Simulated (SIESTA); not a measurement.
A run of SIESTA 5.4.2:

CuNi.fdf

```
SystemName                      CuNi
SystemLabel                     CuNi
NumberOfSpecies                 2
NumberOfAtoms                   2
%block ChemicalSpeciesLabel
  1  29 Cu
  2  28 Ni
%endblock ChemicalSpeciesLabel

LatticeConstant                 1.0 Ang
%block LatticeVectors
     1.2389857026     0.7153287289     4.0715166638
    -1.2389857026     0.7153287289     4.0715166638
     0.0000000000    -1.4306574578     4.0715166638
%endblock LatticeVectors
AtomicCoordinatesFormat         Ang
%block AtomicCoordinatesAndAtomicSpecies
     0.0000000000     0.0000000000     0.0000000000  1
     0.0000000000     0.0000000000     6.1072749957  2
%endblock AtomicCoordinatesAndAtomicSpecies

%block kgrid.MonkhorstPack
   12   0   0  0.0
    0  12   0  0.0
    0   0  12  0.0
%endblock kgrid.MonkhorstPack
XC.Functional                   GGA
XC.Authors                      PBE
PAO.BasisSize                   DZP
PAO.EnergyShift                 0.003 Ry
Mesh.Cutoff                     800 Ry
Spin                            polarized
%block DM.InitSpin
    1   0.600
    2   1.000
%endblock DM.InitSpin
OccupationFunction              FD
ElectronicTemperature           0.05 eV
MaxSCFIterations                200
SCF.MustConverge                false
SCF.Mixer.Method                Pulay
SCF.Mixer.Weight                0.1
SCF.Mixer.History               10
SCF.DM.Tolerance                5.0e-05
SCF.H.Tolerance                 1.0e-03 eV
WriteForces                     true
Charge.Mulliken                 end
%block PAO.Basis
  Cu 5
  n=3 0 2
    2.369 0.000
  n=4 0 2
    7.268 0.000
  n=3 1 2
    2.657 0.000
  n=4 1 1
    7.268
  n=3 2 2
    4.927 0.000
  Ni 5
  n=3 0 2
    2.432 0.000
  n=4 0 2
    7.095 0.000
  n=3 1 2
    2.716 0.000
  n=4 1 1
    7.095
  n=3 2 2
    4.466 0.000
%endblock PAO.Basis
```

Potentials or basis: PseudoDojo 0.4 standard (PBE files), DZP (energy shift 0.003 Ry; two zetas on semicore shells).

The run is started by

```console
$ siesta < CuNi.fdf > CuNi.out 2>&1
```

Hardware: 1 thread of Arm Neoverse V1, with other jobs on the host.

**Question.** Estimate the wall time of this run.

**Answer.** Wall time 9.5 min on 1 thread of Arm Neoverse V1 (shared host), peak memory 0.55 GiB. Counts: scf iterations 29, k points 948, bands 46.
